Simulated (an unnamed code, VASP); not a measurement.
Two plane-wave programs on CsH

```
CELL_PARAMETERS angstrom
3.81841 0.00000 0.00000
0.00000 3.81841 0.00000
0.00000 0.00000 3.81841
ATOMIC_POSITIONS crystal
Cs 0.00234 0.99768 0.99520
H 0.49498 0.49952 0.49820
```

The cell comes from a database or a generator and needn't be the stable form of this composition.

Alike in both runs: functional BLYP; k mesh 7 × 7 × 7; no spin polarisation.

|  | VASP | unnamed code |
| --- | --- | --- |
| version | VASP 6.6.1 | unnamed code |
| potentials or method | VASP PAW PBE potentials, release 64 (Cs_sv, H) | PseudoDojo standard (PBEsol files) |
| plane-wave cutoff (eV) | 520 | 980 |
| occupations | gaussian, width 0.01 eV | fixed |
| valence electrons in the cell | 10 | 10 |
| task | single point | Berry-phase polarisation |

|  | VASP | unnamed code | unnamed code less VASP |
| --- | --- | --- | --- |
| gap on the k mesh at the Fermi level (eV) | 3.23 | 3.23 | +0.006 |
| least direct gap on the mesh (eV) | 3.31 | 3.32 | +0.005 |
| pressure (GPa) | 1.5 | 1.4 | -0.11 |

Caveats: spin-orbit coupling is left out, which moves the levels of the heavy elements; the PAW data sets were made with another functional, which shifts forces and pressure a little (VASP); an odd mesh through Γ misses points on the zone boundary, where band edges often lie (VASP); the potentials were made for another functional, which shifts forces and pressure (unnamed code); odd divisions of the mesh miss points on the zone boundary, where band edges often lie, so the gap on the mesh can be too wide (unnamed code). BLYP gaps usually lie below the measured ones, often by a third to a half.

Cost of the runs:

|  | VASP | unnamed code |
| --- | --- | --- |
| wall time | not given | 47 s |
| run on | 1 core | 1 thread |
| processor | AMD EPYC 9R45 (Zen 5) | AMD EPYC 9R45 (Zen 5) |
| launch command | `mpirun -np 1 vasp_std > vasp.out` | `dft run input.yaml --threads 1 --pin off --max-ram 2560MiB --backend cpu --events-out ev --progress --plain --runs-dir out` |

Each time is that of a single run on a shared host, so it is rough. A time includes anything else that the run computed. The unnamed code was a development build.
